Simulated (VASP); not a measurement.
Runs of VASP 6.6.1 on ScS. The structure is cubic, space group Fm-3m (No. 225). The conventional cell has a = 5.166 Å, b = 5.166 Å, c = 5.166 Å, α = 90.00°, β = 90.00°, γ = 90.00°. Sc (site symmetry m-3m) is surrounded by 6 S at 2.58 Å. Around S (site symmetry m-3m) lie 6 Sc at 2.58 Å. 

| task | cell | gap on the mesh (eV) | pressure (GPa) |
| --- | --- | --- | --- |
| single point | as given | none | (a) |
| electric field gradients | volume scaled by 1.06, PAW files | none | -2.5 |
| single point | volume scaled by 0.9405 | none | 11.4 |
| single point | volume scaled by 1.06 | none | -2.5 |

Alike in all rows: level PBE; potentials or basis VASP PAW PBE potentials, release 64 (Sc_sv, S); no spin polarisation; k mesh 10 × 10 × 10; cutoff (eV) 520; smearing fermi-dirac 0.02 eV.

Problem. Estimate the missing entries.

Solution. (a) 3.4.

A gap of «none» marks a metal or a gap under the smearing width.

Run times: 4 timed runs behind this (inputs of 2 atoms) took 32 to 38 s of wall time each, on one MPI rank of Intel Xeon Platinum 8488C (Sapphire Rapids). Launch command: `mpirun -np 1 vasp_std > vasp.out`. The hosts were shared, so the times are rough.
